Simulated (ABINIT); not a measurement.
A run of ABINIT 10.8.3 (patched build) is set up as follows.

run.abi

```
# Pseudopotentials
pp_dirpath "./"
pseudos "Sr.GGA_PBE-JTH.xml, C.GGA_PBE-JTH.xml"

# Structure
acell 3*1.0 Angstrom
rprim
    -2.0571500000     2.0571500000     3.3830000000
     2.0571500000    -2.0571500000     3.3830000000
     2.0571500000     2.0571500000    -3.3830000000
ntypat 2
znucl 38 6
natom 3
typat 1 2 2
xred
     0.0000000000     0.0000000000     0.0000000000
     0.5880000000     0.5880000000     0.0000000000
     0.4120000000     0.4120000000     0.0000000000

# Plane-wave basis
ecut 19.0
pawecutdg 38.0
pawovlp -1

# k points
kptopt 1
ngkpt 9 9 9
nshiftk 1
shiftk 0.0 0.0 0.0

# Exchange and correlation
ixc 11

# Bands and occupations
nband 13
occopt 3
tsmear 0.05 eV

# SCF cycle
nstep 100
tolvrs 1.0e-9

# Output
iomode 3
prtwf 0
prtden 0
prteig 0
prtebands 0
enunit 2
```

Potentials or basis: JTH PAW PBE v2.0.

Run with:

```console
$ abinit run.abi > log 2>&1
```

(1) Predict the pressure.

(2) Predict the band gap on the k mesh.

(3) Predict the largest force.

## Answers

(1) 7.2 GPa.

(2) 1.97 eV, indirect (least direct gap 2.73 eV).

(3) 6.762 eV/Å.

Caveat: the atomic spheres overlap; an odd mesh through Γ misses points on the zone boundary, where band edges often lie; forces of over 1 eV/Å show positions far from the minimum, so gaps and moduli don't describe the material at rest.

Time and hardware: the PBE single point behind this (3 atoms in its input) took 64 s (wall time) on one thread of Arm Neoverse V1. The host was shared with other jobs.
